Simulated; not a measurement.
## Structure relaxation of FeS2

These are results of an electronic-structure code, DFT PBE, scalar-relativistic, plane waves, PAW, not measurements.

The start is a database structure of FeS2, space group Pnnm (No. 58).

Input of the last, converged step (default PAW datasets):

```yaml
crystal:
  lattice:
    - [4.42562487, 0.0, 0.0]
    - [0.0, 5.39652822, 0.0]
    - [0.0, 0.0, 3.37769817]
  atoms:
    - { symbol: Fe, position: [0.5, 0.5, 0.5] }
    - { symbol: Fe, position: [0.0, 0.0, 0.0] }
    - { symbol: S, position: [0.29959281, 0.87818467, 0.5] }
    - { symbol: S, position: [0.70040719, 0.12181533, 0.5] }
    - { symbol: S, position: [0.20040719, 0.37818467, 0.0] }
    - { symbol: S, position: [0.79959281, 0.62181533, 0.0] }
basis:
  ecutwfc: 420
kpoints:
  mp_grid: { grid: [6, 6, 8] }
hamiltonian:
  xc: pbe
scf:
  occupations: { method: gaussian, width: 0.02 }
output:
  forces: true
  stress: true
  eigenvalues: true
  write_density: true
  write_potential: true
  elf: true
  volumetric_format: npy
relax:
  adjacent_minimum: "off"
  f_tol: 0.01
  max_steps: 80
  cell: { stress_tol: 0.05 }
```

Launched as:

```bash
dft run input.yaml --threads 1 --pin off --max-ram 2560MiB --backend cpu --events-out ev --progress --plain --runs-dir out
```

It took 96 s on 1 thread of Arm Neoverse V1 (shared host), peak memory 0.46 GiB.

End of the output:

```
SCF converged after 6 iterations
Free energy (F): -12572.414650 eV
Harris-Foulkes:  -12572.414650 eV  (|F-HF|=3.64e-12)
Internal energy: -12572.414650 eV  (E = F + TS)
E sigma→0 (E₀):  -12572.414650 eV
Fermi energy:    12.925702 eV
--- Per-component energies (eV) ---
  E_band       = -490.376025
  E_kinetic    = 1145.700477
  E_local      = -6171.591003  (includes V_loc(G=0)·N_el)
  E_nonlocal   = 540.384860
  E_hartree    = 2632.944942
  E_xc         = -629.957752
  E_vxc        = -661.696441  (∫ρ·V_xc dr)
  E_paw        = -5128.554940  (= ΣΔE_a)
  E_vpaw       = -609.065332  (= ΣTr[D̂ρ^β])
  E_aug_tail   = 0.001656  (compensation charges beyond the density's cutoff)
  E_ewald      = -4961.342891
  E_smearing   =  0.000000  (= −TS)
  E_closure    = 0.000000  (closes the sum)
  Σ components = -12572.414650   (vs F -12572.414650, Δ=0.00e0)
--- Forces (eV/Å), atoms counted from 1 ---
  atom   1  Fe     0.00000000     0.00000000     0.00000000
  atom   2  Fe     0.00000000     0.00000000     0.00000000
  atom   3  S     -0.00100318     0.00039247     0.00000000
  atom   4  S      0.00100318    -0.00039247     0.00000000
  atom   5  S      0.00100318     0.00039247     0.00000000
  atom   6  S     -0.00100318    -0.00039247     0.00000000
  max |Σ_I F_I| component: 1.73e-18 eV/Å
--- Stress (GPa, compression-positive) ---
       -0.004737       0.000000       0.000000
        0.000000      -0.003462       0.000000
        0.000000       0.000000      -0.003208
  P = ⅓ Tr σ = -0.0038 GPa (-0.038 kbar)
--- Relaxed structure (6 steps of the walk, 6 accepted, 1 SCFs on fresh bases) ---
  F+E_penalty+E_count = -12572.41465027 eV   max|allowed force component| = 1.003e-3 eV/Å   (the final SCF, on the basis selected at the relaxed cell)
  cell:  # Å, volume = 81.3912 Å³
    - [4.438889, 0.000000, 0.000000]
    - [0.000000, 5.409499, 0.000000]
    - [0.000000, 0.000000, 3.389581]
  atoms:
    - { symbol: Fe, position: [0.5, 0.5, 0.5] }
    - { symbol: Fe, position: [0.000000, 0.000000, 0.000000] }
    - { symbol: S, position: [0.293747, 0.875175, 0.5] }
    - { symbol: S, position: [0.706253, 0.124825, 0.5] }
    - { symbol: S, position: [0.206253, 0.375175, 0.000000] }
    - { symbol: S, position: [0.793747, 0.624825, 0.000000] }
```

Total energies depend on the potentials used, so only differences within one code and one set of settings carry meaning.

The result has space group Pnnm (No. 58). Around Fe lie 6 S at 2.23–2.24 Å; S is coordinated by 3 Fe at 2.23–2.24 Å and 1 S at 2.28 Å.

Against the elements it lies at -0.534 eV/atom. The zero of energy is the elements' standard structures at the same level; no fitted shifts are applied.

A structure relaxed within its symmetry needn't be a true minimum.